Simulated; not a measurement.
# Fe2O3 (Hematite) (R-3c): further runs, part 3 of 3

Earlier steps stand in the parts before.

## (5) Band structure, PBEsol+U, collinear spin, ferromagnetic start

File input.yaml:

```yaml
crystal:
  lattice:
    - [2.519, 1.4543453281, 4.5906666667]
    - [-2.519, 1.4543453281, 4.5906666667]
    - [0.0, -2.9086906562, 4.5906666667]
  atoms:
    - { symbol: Fe, position: [0.3553, 0.3553, 0.3553], spin: 3.0 }
    - { symbol: Fe, position: [0.1447, 0.1447, 0.1447], spin: 3.0 }
    - { symbol: Fe, position: [0.6447, 0.6447, 0.6447], spin: 3.0 }
    - { symbol: Fe, position: [0.8553, 0.8553, 0.8553], spin: 3.0 }
    - { symbol: O, position: [0.5559, 0.25, 0.9441] }
    - { symbol: O, position: [0.25, 0.9441, 0.5559] }
    - { symbol: O, position: [0.9441, 0.5559, 0.25] }
    - { symbol: O, position: [0.4441, 0.75, 0.0559] }
    - { symbol: O, position: [0.75, 0.0559, 0.4441] }
    - { symbol: O, position: [0.0559, 0.4441, 0.75] }
hamiltonian:
  xc: pbesol
  pseudopotentials: { kind: paw }
  hubbard: { sites: [{ species: Fe, l: d, u_eff: 5.0 }] }
magnetization:
  spin_polarized: true
kpoints:
  mp_grid: { grid: [7, 7, 7] }
  band_path:
    path:
      - [[0.0, 0.0, 0.0], [0.5, 0.0, 0.0], [0.5, 0.2335768627, -0.2335768627]]
      - [[0.7664231373, 0.5, 0.2335768627], [0.5, 0.5, 0.5], [0.0, 0.0, 0.0], [0.3667884314, 0.0, -0.3667884314]]
      - [[0.6332115686, 0.3667884314, 0.0], [0.5, 0.5, 0.0], [0.6332115686, 0.6332115686, 0.2335768627], [0.5, 0.5, 0.5]]
      - [[0.5, 0.0, 0.0], [0.7664231373, 0.3667884314, 0.3667884314]]
    npoints: 10
scf:
  occupations: { method: fermi_dirac, width: 0.05 }
  n_extra_bands: 25
output:
  forces: true
  stress: true
  eigenvalues: true
  fatbands: false
  write_density: true
  write_potential: true
  elf: true
  volumetric_format: npy
```

Potentials or basis: built-in PAW.

On the command line:

```console
$ dft run input.yaml --threads 4 --pin off --max-ram 11264MiB --backend cpu --events-out ev --progress --plain --runs-dir out
```

What it wrote:

```text
Warning: RAYON_NUM_THREADS=4 ignored (pool sized by the plan → 4); use --threads N
Fe: projections on atomic orbitals take those of the free atom [Ne] 3s2 3p6 3d6 4s2, of charge +0.00 (hamiltonian.pseudopotentials.projection_atoms); the dataset's partial waves leave at most 1.1e-6 of an orbital's norm unspanned inside its sphere
O: projections on atomic orbitals take those of the free atom [He] 2s2 2p4, of charge +0.00 (hamiltonian.pseudopotentials.projection_atoms); the dataset's partial waves leave at most 1.9e-8 of an orbital's norm unspanned inside its sphere
scf.n_extra_bands = 25 over 50 filled bands (N_el = 100.0): the run solves 75 bands
[... 97 lines left out ...]
  k-point 1 ↑: bands = ["-80.3358", "-80.3337", "-80.3326", "-80.3302", "-46.4390", "-46.4327", "-46.4313", "-46.4311", "-46.4295", "-46.4285", "-46.4126", "-46.4110", "-46.4095", "-46.4079", "-46.4074", "-46.4056", "-8.1749", "-6.8379", "-6.8246", "-6.7324", "-6.6438", "-6.6403", "2.2422", "2.3325", "2.3521", "2.4906", "2.5748", "2.9286", "2.9756", "3.0247", "3.0289", "3.0802", "3.3927", "3.5918", "3.6518", "3.7781", "3.8538", "3.8872", "4.0888", "4.1114", "4.7406", "4.9020", "5.7703", "5.8910", "6.2321", "6.8287", "6.9204", "7.6742", "7.8411", "8.3515", "8.4173", "9.4633", "9.7014", "9.7194", "10.1213", "10.1727", "10.5502", "10.6139", "10.9685", "11.0595", "15.4531", "19.1780", "20.8272", "20.8347", "21.4787", "21.7129", "22.6211", "22.7028", "23.3418", "23.3716", "23.6167", "23.7298", "23.7745", "24.8950", "25.0346"]
  k-point 2 ↑: bands = ["-80.3353", "-80.3337", "-80.3329", "-80.3308", "-46.4386", "-46.4335", "-46.4318", "-46.4314", "-46.4286", "-46.4252", "-46.4136", "-46.4122", "-46.4104", "-46.4081", "-46.4069", "-46.4055", "-7.9517", "-6.9636", "-6.8136", "-6.8089", "-6.6848", "-6.6738", "2.2486", "2.3603", "2.3831", "2.6113", "2.7194", "2.8539", "2.9021", "2.9552", "3.0184", "3.1198", "3.3934", "3.5239", "3.6726", "3.7172", "3.7768", "3.8951", "4.0906", "4.1545", "4.3703", "4.7229", "5.8160", "6.0999", "6.1158", "7.0175", "7.3506", "8.1244", "8.1324", "8.4105", "8.6145", "9.1131", "9.3562", "9.5514", "10.0738", "10.2340", "10.4402", "10.6052", "10.6938", "10.7532", "16.4973", "19.9110", "20.1270", "20.1503", "20.6358", "21.4947", "22.6260", "23.0598", "23.1593", "23.2923", "23.8168", "24.6183", "24.6466", "25.1462", "25.7402"]
  k-point 43 ↓: bands = ["-75.3137", "-75.3134", "-75.3093", "-75.3092", "-41.5339", "-41.5332", "-41.5243", "-41.5229", "-41.5184", "-41.5172", "-41.5078", "-41.5077", "-41.4934", "-41.4925", "-41.4901", "-41.4884", "-6.8175", "-6.7016", "-5.8423", "-5.7899", "-5.7041", "-5.6732", "5.7733", "5.8459", "6.2273", "6.3552", "6.6967", "6.7606", "6.8156", "7.0382", "7.3216", "7.4341", "7.5907", "7.6119", "8.6085", "8.7165", "9.0222", "9.1539", "9.3116", "9.4820", "12.6944", "12.7359", "12.7604", "12.8357", "13.0439", "13.1179", "13.1665", "13.2490", "13.3144", "13.3722", "13.4622", "13.4807", "13.7841", "13.8647", "13.9892", "14.1000", "14.4290", "14.6024", "14.8204", "14.8957", "18.7643", "19.0310", "22.1886", "22.4389", "22.7276", "23.1867", "23.3942", "23.9560", "24.0708", "24.2602", "25.4570", "25.7048", "25.8339", "26.1411", "26.2186"]
Occupation matrices written to <dir>
```

bands.tsv:

```text
[... 118 lines left out ...]
```

Run time: 40 s. Hardware: 4 threads of Arm Neoverse V2, shared host; peak memory 1.2 GiB.

Results:

```yaml
Free_energy: -21148.3943 eV
Pressure: 7.1 GPa
Largest_force: 0.260 eV/Å
Band_gap_on_the_k_mesh: 1.14 eV, indirect (least direct gap 1.40 eV)
Band_gap_along_the_path: 1.14 eV, indirect (least direct gap 1.40 eV)
Net_moment: 20.00 μB per cell
Absolute_moment: 20.00 μB per cell
Site_moments: Fe +3.93; O +0.38 μB
```

Forces on the atoms (eV/Å):
```
Fe   0.000  0.000 -0.239
Fe   0.000  0.000  0.239
Fe   0.000  0.000  0.239
Fe   0.000  0.000 -0.239
O   -0.130 -0.225  0.000
O   -0.130  0.225  0.000
O    0.260  0.000  0.000
O    0.130  0.225  0.000
O    0.130 -0.225  0.000
O   -0.260  0.000  0.000
```

Levels at the corners of the path, in eV from the valence-band top:
Spin up:
```
point  band 56  band 57  band 58  band 59  band 60  band 61  band 62  band 63  band 64  band 65
    Γ    -1.06    -0.63    -0.63     0.00     0.00     3.84     7.66     9.96    10.13    10.94
    L    -1.27    -1.02    -1.02    -0.45    -0.45     7.19     7.19     8.56     8.56    10.30
   B1    -1.29    -0.61    -0.61    -0.34    -0.34     7.96     7.96     8.21     8.21    10.07
    B    -1.29    -0.61    -0.61    -0.34    -0.34     7.96     7.96     8.21     8.21    10.07
    Z    -1.67    -0.41    -0.41    -0.41    -0.41     6.49     6.49    10.43    10.43    10.94
    Γ    -1.06    -0.63    -0.63     0.00     0.00     3.84     7.66     9.96    10.13    10.94
    X    -0.91    -0.85    -0.49    -0.34    -0.27     7.78     7.82     7.85     9.17     9.34
    Q    -0.91    -0.85    -0.49    -0.34    -0.27     7.78     7.82     7.85     9.17     9.34
    F    -1.52    -0.79    -0.36    -0.31    -0.29     7.69     7.82     8.82     8.90     9.55
   P1    -1.39    -0.73    -0.64    -0.50    -0.25     7.91     7.94     8.13     8.66     9.75
    Z    -1.67    -0.41    -0.41    -0.41    -0.41     6.49     6.49    10.43    10.43    10.94
    L    -1.27    -1.02    -1.02    -0.45    -0.45     7.19     7.19     8.56     8.56    10.30
    P    -1.39    -0.73    -0.64    -0.50    -0.25     7.91     7.94     8.13     8.66     9.75
```
Spin down:
```csv
point,band 37,band 38,band 39,band 40,band 41,band 42,band 43,band 44
Γ,-2.21,-1.36,-1.36,-1.23,1.40,1.40,1.44,1.71
L,-2.26,-2.26,-1.37,-1.37,1.31,1.31,1.72,1.72
B1,-2.13,-2.13,-1.60,-1.60,1.28,1.28,1.59,1.59
B,-2.13,-2.13,-1.60,-1.60,1.28,1.28,1.59,1.59
Z,-1.91,-1.91,-1.91,-1.91,1.64,1.64,1.64,1.64
Γ,-2.21,-1.36,-1.36,-1.23,1.40,1.40,1.44,1.71
X,-2.29,-1.87,-1.79,-1.42,1.20,1.27,1.63,1.64
Q,-2.29,-1.87,-1.79,-1.42,1.20,1.27,1.63,1.64
F,-2.25,-2.14,-1.94,-1.50,1.32,1.34,1.44,1.52
P1,-2.17,-2.01,-1.98,-1.52,1.27,1.34,1.51,1.73
Z,-1.91,-1.91,-1.91,-1.91,1.64,1.64,1.64,1.64
L,-2.26,-2.26,-1.37,-1.37,1.31,1.31,1.72,1.72
P,-2.17,-2.01,-1.98,-1.52,1.27,1.34,1.51,1.73
```

Eigenvalues of the final occupation matrices:
```
  site  spin  trace               eigenvalues
site 1     1   4.98  1.00 1.00 1.00 1.00 1.00
site 1     2   0.77  0.08 0.08 0.09 0.27 0.27
site 2     1   4.98  1.00 1.00 1.00 1.00 1.00
site 2     2   0.77  0.08 0.08 0.09 0.27 0.27
site 3     1   4.98  1.00 1.00 1.00 1.00 1.00
site 3     2   0.77  0.08 0.08 0.09 0.27 0.27
site 4     1   4.98  1.00 1.00 1.00 1.00 1.00
site 4     2   0.77  0.08 0.08 0.09 0.27 0.27
```

Caveat: the magnetic or orbital state may not be the lowest; the pressure holds a Pulay correction of +0.8 GPa for the finite cutoff; only a ferromagnetic start was run, and an antiferromagnetic order may lie lower in energy; the PAW data sets come from PBE, with cores solved anew for the run's functional, which leaves a small shift of forces and pressure. The state reached can hang on the start; a lower one may exist.

## (6) Band structure, PBEsol+U, collinear spin, ferromagnetic start

input.yaml, as its differences from that of step 5:

```diff
@@ -19,3 +19,3 @@
   pseudopotentials: { kind: paw }
-  hubbard: { sites: [{ species: Fe, l: d, u_eff: 5.0 }] }
+  hubbard: { sites: [{ species: Fe, l: d, u_eff: 6.0 }] }
 magnetization:
@@ -39,5 +39 @@
   fatbands: false
-  write_density: true
-  write_potential: true
-  elf: true
-  volumetric_format: npy
```

Potentials or basis: built-in PAW.

On the command line:

```console
$ dft run input.yaml --threads 4 --pin off --max-ram 11264MiB --backend cpu --events-out ev --progress --plain --runs-dir out
```

It took 41 s on 4 threads of Arm Neoverse V2, shared host; peak memory 1.2 GiB.

Results (log left out):

* Free energy: -21147.1671 eV
* Pressure: 7.7 GPa
* Largest force: 0.307 eV/Å
* Band gap on the k mesh: 1.52 eV, indirect (least direct gap 1.72 eV)
* Band gap along the path: 1.52 eV, indirect (least direct gap 1.72 eV)
* Net moment: 20.00 μB per cell
* Absolute moment: 20.00 μB per cell
* Site moments: Fe +3.96; O +0.36 μB

Forces on the atoms (eV/Å):
```
Fe   0.000  0.000 -0.283
Fe   0.000  0.000  0.283
Fe   0.000  0.000  0.283
Fe   0.000  0.000 -0.283
O   -0.154 -0.266  0.000
O   -0.154  0.266  0.000
O    0.307  0.000  0.000
O    0.154  0.266  0.000
O    0.154 -0.266  0.000
O   -0.307  0.000  0.000
```

Stress tensor (GPa, compression positive):
```
9.34 0.00 0.00
0.00 9.34 0.00
0.00 0.00 4.37
```

Levels at the corners of the path, in eV from the valence-band top:
Spin up:
```csv
point,band 57,band 58,band 59,band 60,band 61,band 62,band 63,band 64
Γ,-0.62,-0.62,0.00,0.00,3.91,7.72,10.03,10.17
L,-1.01,-1.01,-0.41,-0.41,7.28,7.28,8.61,8.61
B1,-0.59,-0.59,-0.32,-0.32,8.04,8.04,8.29,8.29
B,-0.59,-0.59,-0.32,-0.32,8.04,8.04,8.29,8.29
Z,-0.38,-0.38,-0.38,-0.38,6.57,6.57,10.49,10.49
Γ,-0.62,-0.62,0.00,0.00,3.91,7.72,10.03,10.17
X,-0.81,-0.47,-0.33,-0.26,7.86,7.89,7.92,9.24
Q,-0.81,-0.47,-0.33,-0.26,7.86,7.89,7.92,9.24
F,-0.78,-0.37,-0.28,-0.27,7.77,7.89,8.89,8.99
P1,-0.70,-0.61,-0.50,-0.24,8.00,8.02,8.21,8.72
Z,-0.38,-0.38,-0.38,-0.38,6.57,6.57,10.49,10.49
L,-1.01,-1.01,-0.41,-0.41,7.28,7.28,8.61,8.61
P,-0.70,-0.61,-0.50,-0.24,8.00,8.02,8.21,8.72
```
Spin down:
```csv
point,band 36,band 37,band 38,band 39,band 40,band 41,band 42,band 43,band 44,band 45
Γ,-2.08,-2.08,-1.24,-1.24,-1.09,1.72,1.72,1.83,2.06,2.06
L,-2.52,-2.13,-2.13,-1.25,-1.25,1.70,1.70,2.01,2.01,2.38
B1,-2.46,-2.01,-2.01,-1.48,-1.48,1.65,1.65,1.92,1.92,2.23
B,-2.46,-2.01,-2.01,-1.48,-1.48,1.65,1.65,1.92,1.92,2.23
Z,-2.42,-1.78,-1.78,-1.78,-1.78,1.95,1.95,1.95,1.95,2.34
Γ,-2.08,-2.08,-1.24,-1.24,-1.09,1.72,1.72,1.83,2.06,2.06
X,-2.34,-2.19,-1.75,-1.66,-1.31,1.56,1.63,1.95,1.97,2.21
Q,-2.34,-2.19,-1.75,-1.66,-1.31,1.56,1.63,1.95,1.97,2.21
F,-2.13,-2.13,-2.00,-1.82,-1.38,1.66,1.69,1.74,1.90,2.13
P1,-2.36,-2.06,-1.88,-1.85,-1.41,1.60,1.68,1.87,2.06,2.16
Z,-2.42,-1.78,-1.78,-1.78,-1.78,1.95,1.95,1.95,1.95,2.34
L,-2.52,-2.13,-2.13,-1.25,-1.25,1.70,1.70,2.01,2.01,2.38
P,-2.36,-2.06,-1.88,-1.85,-1.41,1.60,1.68,1.87,2.06,2.16
```

Eigenvalues of the final occupation matrices:
| site | spin | trace | eigenvalues |
| --- | --- | --- | --- |
| site 1 | 1 | 4.98 | 1.00 1.00 1.00 1.00 1.00 |
| site 1 | 2 | 0.74 | 0.07 0.07 0.08 0.26 0.26 |
| site 2 | 1 | 4.98 | 1.00 1.00 1.00 1.00 1.00 |
| site 2 | 2 | 0.74 | 0.07 0.07 0.08 0.26 0.26 |
| site 3 | 1 | 4.98 | 1.00 1.00 1.00 1.00 1.00 |
| site 3 | 2 | 0.74 | 0.07 0.07 0.08 0.26 0.26 |
| site 4 | 1 | 4.98 | 1.00 1.00 1.00 1.00 1.00 |
| site 4 | 2 | 0.74 | 0.07 0.07 0.08 0.26 0.26 |

Caveat: the magnetic or orbital state may not be the lowest; the pressure holds a Pulay correction of +0.8 GPa for the finite cutoff; only a ferromagnetic start was run, and an antiferromagnetic order may lie lower in energy; the PAW data sets come from PBE, with cores solved anew for the run's functional, which leaves a small shift of forces and pressure. The state reached can hang on the start; a lower one may exist.

## (7) Band structure, PBEsol+U, collinear spin, ferromagnetic start

input.yaml, as its differences from that of step 6:

```diff
@@ -19,3 +19,3 @@
   pseudopotentials: { kind: paw }
-  hubbard: { sites: [{ species: Fe, l: d, u_eff: 6.0 }] }
+  hubbard: { sites: [{ species: Fe, l: d, u_eff: 8.0 }] }
 magnetization:
@@ -39 +39,5 @@
   fatbands: false
+  write_density: true
+  write_potential: true
+  elf: true
+  volumetric_format: npy
```

Potentials or basis: built-in PAW.

On the command line:

```console
$ dft run input.yaml --threads 4 --pin off --max-ram 11264MiB --backend cpu --events-out ev --progress --plain --runs-dir out
```

What it wrote:

```text
Warning: RAYON_NUM_THREADS=4 ignored (pool sized by the plan → 4); use --threads N
Fe: projections on atomic orbitals take those of the free atom [Ne] 3s2 3p6 3d6 4s2, of charge +0.00 (hamiltonian.pseudopotentials.projection_atoms); the dataset's partial waves leave at most 1.1e-6 of an orbital's norm unspanned inside its sphere
[... 101 lines left out ...]
  k-point 43 ↓: bands = ["-75.7847", "-75.7844", "-75.7804", "-75.7803", "-41.9870", "-41.9864", "-41.9730", "-41.9717", "-41.9672", "-41.9665", "-41.9616", "-41.9612", "-41.9431", "-41.9422", "-41.9399", "-41.9382", "-6.7122", "-6.5937", "-5.7060", "-5.6508", "-5.5457", "-5.5159", "5.9159", "5.9832", "6.4071", "6.5420", "6.8658", "6.9157", "7.0149", "7.2494", "7.5819", "7.7099", "7.8224", "7.8610", "8.7459", "8.8410", "9.2347", "9.3610", "9.5011", "9.6543", "13.4065", "13.4256", "13.5308", "13.6105", "13.9119", "13.9220", "13.9673", "14.0729", "14.2495", "14.2586", "14.3079", "14.3430", "14.5297", "14.5691", "14.5985", "14.6513", "14.9730", "15.1162", "15.2899", "15.3623", "18.8258", "19.0904", "22.2103", "22.4686", "22.7305", "23.2035", "23.3803", "23.9400", "24.0907", "24.2709", "25.4774", "25.7127", "25.8462", "26.1404", "26.2162"]
Occupation matrices written to <dir>
```

bands.tsv:

```text
[... 118 lines left out ...]
```

Run time: 40 s. Hardware: 4 threads of Arm Neoverse V2, shared host; peak memory 1.2 GiB.

Results:

```yaml
Free_energy: -21144.8537 eV
Pressure: 8.8 GPa
Largest_force: 0.387 eV/Å
Band_gap_on_the_k_mesh: 2.13 eV, indirect (least direct gap 2.22 eV)
Band_gap_along_the_path: 2.17 eV, indirect (least direct gap 2.25 eV)
Net_moment: 20.00 μB per cell
Absolute_moment: 20.00 μB per cell
Site_moments: Fe +4.01; O +0.32 μB
```

Forces in eV/Å, atoms in the order of the input:
```
Fe   0.000  0.000 -0.359
Fe   0.000  0.000  0.359
Fe   0.000  0.000  0.359
Fe   0.000  0.000 -0.359
O   -0.194 -0.336  0.000
O   -0.194  0.336  0.000
O    0.387  0.000  0.000
O    0.194  0.336  0.000
O    0.194 -0.336  0.000
O   -0.387  0.000  0.000
```

Stress tensor (GPa, compression positive):
```
10.71  0.00  0.00
 0.00 10.71  0.00
 0.00  0.00  5.06
```

Levels at the corners of the path, in eV from the valence-band top:
Spin up:
```
point  band 56  band 57  band 58  band 59  band 60  band 61  band 62  band 63  band 64  band 65
    Γ    -0.86    -0.59    -0.59     0.00     0.00     4.01     7.79    10.14    10.20    11.04
    L    -1.22    -0.98    -0.98    -0.35    -0.35     7.40     7.40     8.67     8.67    10.48
   B1    -1.16    -0.55    -0.55    -0.29    -0.29     8.15     8.15     8.39     8.39    10.19
    B    -1.16    -0.55    -0.55    -0.29    -0.29     8.15     8.15     8.39     8.39    10.19
    Z    -1.53    -0.34    -0.34    -0.34    -0.34     6.69     6.69    10.55    10.55    11.06
    Γ    -0.86    -0.59    -0.59     0.00     0.00     4.01     7.79    10.14    10.20    11.04
    X    -0.82    -0.75    -0.44    -0.31    -0.23     7.98     7.99     8.03     9.34     9.48
    Q    -0.82    -0.75    -0.44    -0.31    -0.23     7.98     7.99     8.03     9.34     9.48
    F    -1.35    -0.74    -0.39    -0.24    -0.22     7.90     8.00     8.98     9.11     9.72
   P1    -1.24    -0.65    -0.55    -0.48    -0.23     8.13     8.15     8.32     8.79     9.89
    Z    -1.53    -0.34    -0.34    -0.34    -0.34     6.69     6.69    10.55    10.55    11.06
    L    -1.22    -0.98    -0.98    -0.35    -0.35     7.40     7.40     8.67     8.67    10.48
    P    -1.24    -0.65    -0.55    -0.48    -0.23     8.13     8.15     8.32     8.79     9.89
```
Spin down:
```tsv
point	band 36	band 37	band 38	band 39	band 40	band 41	band 42	band 43	band 44	band 45
Γ	-1.84	-1.84	-1.04	-1.04	-0.87	2.28	2.28	2.58	2.63	2.63
L	-2.32	-1.91	-1.91	-1.07	-1.07	2.40	2.40	2.58	2.58	2.91
B1	-2.27	-1.81	-1.81	-1.29	-1.29	2.32	2.32	2.46	2.46	2.71
B	-2.27	-1.81	-1.81	-1.29	-1.29	2.32	2.32	2.46	2.46	2.71
Z	-2.28	-1.57	-1.57	-1.57	-1.57	2.48	2.48	2.48	2.48	2.95
Γ	-1.84	-1.84	-1.04	-1.04	-0.87	2.28	2.28	2.58	2.63	2.63
X	-2.11	-2.01	-1.56	-1.44	-1.12	2.22	2.30	2.47	2.58	2.71
Q	-2.11	-2.01	-1.56	-1.44	-1.12	2.22	2.30	2.47	2.58	2.71
F	-1.95	-1.93	-1.77	-1.63	-1.19	2.24	2.27	2.29	2.62	2.70
P1	-2.15	-1.88	-1.67	-1.64	-1.23	2.20	2.31	2.56	2.56	2.63
Z	-2.28	-1.57	-1.57	-1.57	-1.57	2.48	2.48	2.48	2.48	2.95
L	-2.32	-1.91	-1.91	-1.07	-1.07	2.40	2.40	2.58	2.58	2.91
P	-2.15	-1.88	-1.67	-1.64	-1.23	2.20	2.31	2.56	2.56	2.63
```

Eigenvalues of the final occupation matrices:
```tsv
site	spin	trace	eigenvalues
site 1	1	4.98	1.00 1.00 1.00 1.00 1.00
site 1	2	0.67	0.06 0.06 0.06 0.25 0.25
site 2	1	4.98	1.00 1.00 1.00 1.00 1.00
site 2	2	0.67	0.06 0.06 0.06 0.25 0.25
site 3	1	4.98	1.00 1.00 1.00 1.00 1.00
site 3	2	0.67	0.06 0.06 0.06 0.25 0.25
site 4	1	4.98	1.00 1.00 1.00 1.00 1.00
site 4	2	0.67	0.06 0.06 0.06 0.25 0.25
```

Caveat: the magnetic or orbital state may not be the lowest; the pressure holds a Pulay correction of +0.8 GPa for the finite cutoff; only a ferromagnetic start was run, and an antiferromagnetic order may lie lower in energy; the PAW data sets come from PBE, with cores solved anew for the run's functional, which leaves a small shift of forces and pressure. The state reached can hang on the start; a lower one may exist.
